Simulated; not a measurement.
Computed with DFT PBE, scalar-relativistic, plane waves, PAW. Cutoff 420 eV, Γ-centred meshes of about 0.25 Å⁻¹ or finer for metals and 0.3 Å⁻¹ for insulators (2π included), Gaussian smearing. No spin polarisation.

All energies are static (0 K, no zero-point motion).

Two forms of TaC were relaxed alike.

1.

Space group Fm-3m (No. 225). a = 4.476 Å, b = 4.476 Å, c = 4.476 Å, α = 90.00°, β = 90.00°, γ = 90.00°
```csv
atom,site,symmetry,x,y,z
Ta,4b,m-3m,0.5000,0.0000,0.0000
C,4a,m-3m,0.0000,0.0000,0.0000
```

2.

Space group P6_3/mmc (No. 194). a = 3.708 Å, b = 3.708 Å, c = 4.423 Å, α = 90.00°, β = 90.00°, γ = 120.00°
```json
{"atom": "Ta", "site": "2d", "symmetry": "-6m2", "x": "0.6667", "y": "0.3333", "z": "0.2500"}
{"atom": "C", "site": "2c", "symmetry": "-6m2", "x": "0.6667", "y": "0.3333", "z": "0.7500"}
```

Question: Which is lower in energy, and by how much?

Answer: Cell 1 is lower, by 168 meV/atom. Cell 1 has the rock salt type, space group Fm-3m (No. 225), 11.2 Å³/atom and no gap on its mesh; cell 2 has space group P6_3/mmc (No. 194), 13.2 Å³/atom and no gap. Counting C atoms around Ta (those within 1.25 times the shortest such distance or 1.15 times the sum of covalent radii), cell 1 has Ta 6 and cell 2 has Ta 5. The denser one is the lower, and pressure would at first widen the difference. Both come from trial cells of a structure search. Cell 1 has the structure into which a cell as deposited in COD relaxes.

These runs have no spin–orbit coupling, which can matter for Ta. With atoms moved at random, cell 1 came back. Cell 2 had no clear such test and can be a saddle point.

Wall times, where recorded: PBE cell relaxation (4 runs, 2 to 4 atoms), 16 to 28 s each on one thread; PBE phonon run, 10 min on 3 threads. They ran on Arm Neoverse V1. Launch command of the longest: `dft run input.yaml --threads 3 --pin off --max-ram 7680MiB --backend cpu --events-out ev --progress --plain --runs-dir out`. Each time covers all that its run computed. The hosts were shared, so the times are rough. The program was a development build.
